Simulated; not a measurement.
Start of a relaxation, (100) slab as cut from the bulk (Zr$_{3}$O, P6_322 (No. 182), (1 0 0) face):

```
CELL_PARAMETERS angstrom
5.21535 0.00000 0.00000
0.00000 5.65031 0.00000
0.00000 0.00000 28.10791
ATOMIC_POSITIONS crystal
Zr 0.50000 0.66968 0.26683
Zr 0.00000 0.33032 0.26683
O 0.25000 0.00000 0.26788
Zr 0.00000 0.83937 0.32591
Zr 0.50000 0.16063 0.32591
O 0.75000 0.00000 0.38394
Zr 0.00000 0.33032 0.38499
Zr 0.50000 0.66968 0.38499
Zr 0.50000 0.16968 0.44092
Zr 0.00000 0.83032 0.44092
O 0.25000 0.50000 0.44197
Zr 0.00000 0.33937 0.50000
Zr 0.50000 0.66063 0.50000
O 0.75000 0.50000 0.55803
Zr 0.00000 0.83032 0.55908
Zr 0.50000 0.16968 0.55908
Zr 0.50000 0.66968 0.61501
Zr 0.00000 0.33032 0.61501
O 0.25000 0.00000 0.61606
Zr 0.00000 0.83937 0.67409
Zr 0.50000 0.16063 0.67409
O 0.75000 0.00000 0.73212
Zr 0.00000 0.33032 0.73317
Zr 0.50000 0.66968 0.73317
```

The calculation used DFT PBE, scalar-relativistic, plane waves, PAW. Plane waves to 420 eV, a k mesh through Γ of 7×6×1 on the computed 24-atom cell and Gaussian smearing (0.10 eV); no spin polarisation. The cell repeats along c with a dipole correction in the vacuum.

All atoms are free. The cell is fixed. Force threshold 0.02 eV/Å.

```tsv
step	E − E_final (eV)	largest force (eV/Å)
1	0.955	1.198
2	0.173	0.542
3	0.040	0.194
4	0.005	0.073
5	0.000	0.027
6	0.000	0.007
```

Q: What is the final structure?

A:
```yaml
crystal:
  lattice:
    - [5.21535, 0.00000, 0.00000]
    - [0.00000, 5.65031, 0.00000]
    - [0.00000, 0.00000, 28.10791]
  atoms:
    - { symbol: Zr, position: [0.47009, 0.68043, 0.27263] }
    - { symbol: Zr, position: [0.02991, 0.31957, 0.27263] }
    - { symbol: O, position: [0.25000, 0.00000, 0.27152] }
    - { symbol: Zr, position: [0.98982, 0.83816, 0.32432] }
    - { symbol: Zr, position: [0.51018, 0.16184, 0.32432] }
    - { symbol: O, position: [0.75000, 0.00000, 0.38466] }
    - { symbol: Zr, position: [0.00550, 0.32503, 0.38475] }
    - { symbol: Zr, position: [0.49450, 0.67497, 0.38475] }
    - { symbol: Zr, position: [0.50212, 0.17286, 0.44061] }
    - { symbol: Zr, position: [0.99788, 0.82714, 0.44061] }
    - { symbol: O, position: [0.25000, 0.50000, 0.44218] }
    - { symbol: Zr, position: [0.00000, 0.33913, 0.50000] }
    - { symbol: Zr, position: [0.50000, 0.66087, 0.50000] }
    - { symbol: O, position: [0.75000, 0.50000, 0.55782] }
    - { symbol: Zr, position: [0.00212, 0.82714, 0.55939] }
    - { symbol: Zr, position: [0.49788, 0.17286, 0.55939] }
    - { symbol: Zr, position: [0.50550, 0.67497, 0.61525] }
    - { symbol: Zr, position: [0.99450, 0.32503, 0.61525] }
    - { symbol: O, position: [0.25000, 0.00000, 0.61534] }
    - { symbol: Zr, position: [0.01018, 0.83816, 0.67568] }
    - { symbol: Zr, position: [0.48982, 0.16184, 0.67568] }
    - { symbol: O, position: [0.75000, 0.00000, 0.72848] }
    - { symbol: Zr, position: [0.97009, 0.31957, 0.72737] }
    - { symbol: Zr, position: [0.52991, 0.68043, 0.72737] }
```

Cost: 1 run of about 26 core-minutes, on Intel Xeon 6975P-C (Granite Rapids) (shared hosts).